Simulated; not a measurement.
# La2Sb (I4/mmm): exact exchange against the cheap answer

One table from this session's results is given with a row withheld; the runs are named, their logs left out.

Computed with an electronic-structure code (DFT at several levels, plane waves, PAW, unless a step's input says otherwise).

1 further run of the same task is left out (it didn't finish). Runs told in other sessions of the task aren't counted.

## The structure to begin with

Symmetry: I4/mmm, No. 139, tetragonal system. The conventional cell has a = 4.626 Å, b = 4.626 Å, c = 18.121 Å, α = 90.00°, β = 90.00°, γ = 90.00°. La (site symmetry mmm) is surrounded by 4 La at 3.27 Å and 4 Sb at 3.41 Å. La (site symmetry 4mm) is surrounded by 5 Sb at 3.32 to 3.35 Å. Sb (site symmetry 4mm) is surrounded by 9 La at 3.32 to 3.41 Å.

Structure file:

```
La Sb
1.0
    -2.31306    2.31306    9.06028
     2.31306   -2.31306    9.06028
     2.31306    2.31306   -9.06028
La Sb
4 2
Direct
  0.50000 0.00000 0.50000
  0.00000 0.50000 0.50000
  0.32103 0.32103 0.00000
  0.67897 0.67897 0.00000
  0.13798 0.13798 0.00000
  0.86202 0.86202 0.00000
```

An earlier run on this cell at PBE gave 1.08 GPa at 32.316 Å³/atom (8×8×8 mesh), no gap.

All runs below keep this geometry.

Levels to run, all on a 6×6×6 mesh: PBE; HSE06 form (fraction 0.4); HSE06; PBE0. Hardware: 8 threads of Arm Neoverse V2, shared host.

Set-up of the first run:

File input.yaml:

```yaml
crystal:
  lattice:
    - [-2.3130588514, 2.3130588514, 9.0602783564]
    - [2.3130588514, -2.3130588514, 9.0602783564]
    - [2.3130588514, 2.3130588514, -9.0602783564]
  atoms:
    - { symbol: La, position: [0.5, 0.0, 0.5] }
    - { symbol: La, position: [0.0, 0.5, 0.5] }
    - { symbol: La, position: [0.3210271741, 0.3210271741, 0.0] }
    - { symbol: La, position: [0.6789728259, 0.6789728259, 0.0] }
    - { symbol: Sb, position: [0.1379842628, 0.1379842628, 0.0] }
    - { symbol: Sb, position: [0.8620157372, 0.8620157372, 0.0] }
basis:
  ecutwfc: 420
  ecutrho_ratio: 4
kpoints:
  mp_grid: { grid: [6, 6, 6] }
hamiltonian:
  xc: pbe
scf:
  occupations: { method: gaussian, width: 0.05 }
output:
  forces: true
  stress: true
  eigenvalues: true
  populations: true
  hubbard: { sites: [{ species: La, l: f }] }
  write_density: true
  write_potential: true
  elf: true
  volumetric_format: npy
```

On the command line:

```
dft run input.yaml --threads 8 --pin off --max-ram 12288MiB --backend cpu --events-out ev --progress --plain --runs-dir out
```

Among the steps run: PBE; HSE06 form (fraction 0.4); HSE06; PBE0.

One of the session's tables, all rows but one given; the rest of the session is left out.

It belongs to the step «The sweep». 

```
                    level  pressure (GPa)
                      PBE             1.0
HSE06 form (fraction 0.4)               ?
                    HSE06             0.8
                     PBE0             0.7
```

Estimate the missing values for HSE06 form (fraction 0.4).

The run gave: pressure (GPa): 0.6. In the column «pressure (GPa)» it is the lowest.

Caveats from the session: «metal» means no gap on the mesh; bands that overlap can still move apart without opening one. Gaps are over this coarse mesh alone, and total energies of different levels can't be compared. The program warned that the SCF threshold is loose for the stress of this hybrid run. For a metal under a hybrid functional this mesh is coarse. Warnings in the runs' records: stress exchange threshold loose, filled band counts differ across k points, stress scf threshold loose.

Time and hardware: 5 timed runs behind this (inputs of 6 atoms) took 3.9 s to 5.5 min of wall time each (median 4.4 min), on 8 threads of Arm Neoverse V2. For example: PBE single point, 3.9 s; PBE fixed-volume relaxation, 20 s; PBE0 single point, 4.4 min; HSE06 single point, 5.1 min. The times give a sense of scale, and aren't a controlled comparison. The machines were shared, so the times are rough. The program was a development build.
